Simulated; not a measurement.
Runs of the program on HfS2. It takes space group P-3m1 (No. 164, trigonal). Conventional cell: a = 3.640 Å, b = 3.640 Å, c = 6.056 Å, α = 90.00°, β = 90.00°, γ = 120.00°. Hf (site symmetry -3m) has 6 S at 2.54 Å as nearest neighbours. S (site symmetry 3m) is surrounded by 3 Hf at 2.54 Å. The cell is a database's computed one.

```csv
task,level,cell,smearing,points for each segment of the path,gap on the mesh (eV),pressure (GPa),relaxed volume (Å³/atom),largest force (eV/Å)
band structure,BLYP,as given,fermi-dirac 0.05 eV,14,1.23,5.6,-,0.43
band structure,revPBE,as given,fermi-dirac 0.05 eV,14,1.26,3.6,-,0.29
Born charges and dielectric tensor,PBEsol,as given,fixed,-,1.11,-,-,-
Born charges and dielectric tensor,LDA,as given,fixed,-,1.04,-,-,-
relaxation of cell and atoms,revPBE+D4,relaxed,fermi-dirac 0.05 eV,-,(b),0.0,21.58,-
relaxation of cell and atoms,revPBE,relaxed,fermi-dirac 0.05 eV,-,1.40,0.0,30.73,-
single point,RPBE,as given,gaussian 0.05 eV,-,1.27,4.2,-,(a)
relaxation of cell and atoms,revPBE+D3(BJ),relaxed,fermi-dirac 0.05 eV,-,0.73,0.0,20.92,-
```

Alike in all rows: potentials or basis built-in PAW; no spin polarisation; k mesh 8 × 8 × 5; cutoff (eV) 420.

Task: Estimate the missing entries.

Result: (a) 0.33; (b) 0.90.

Caveats: spin-orbit coupling is left out, which moves the levels of the heavy elements; the PAW data sets come from PBE, with cores solved anew for the run's functional, which leaves a small shift of forces and pressure; odd divisions of the mesh miss points on the zone boundary, where band edges often lie, so the gap on the mesh can be too wide (some runs); this functional lacks dispersion, which binds the layers, so the pressure and a relaxed spacing across them are unreliable (some runs); the plane-wave basis is chosen anew once the cell has moved, so the energies of steps on either side of that aren't comparable (some runs); the volume moved by over 15 % (some runs); this functional lacks dispersion, which binds the layers, so the pressure and a relaxed spacing across them are unreliable, and here the layers came unbound (some runs).

A k mesh can miss the band edges, and the runs leave out spin-orbit coupling on Hf.

Runs at the PBE level aren't shown here.

Time and hardware: 8 timed runs behind this (inputs of 3 atoms) needed 2.9 s to 2.4 min of wall time each (median 11 s), on 2 threads of Arm Neoverse V2 or Intel Xeon at 2.7 GHz. Of these: RPBE single point, 2.9 s; BLYP band structure, 6.1 s; revPBE band structure, 8.1 s; revPBE+D3(BJ) cell relaxation, 11 s; revPBE+D4 cell relaxation, 12 s; revPBE cell relaxation, 46 s. Launch command: `dft run input.yaml --threads 2 --pin off --max-ram 5632MiB --backend cpu --events-out ev --progress --plain --runs-dir out`. The times give a sense of scale, and aren't a controlled comparison. The hosts were shared with other jobs. The program was a development build.
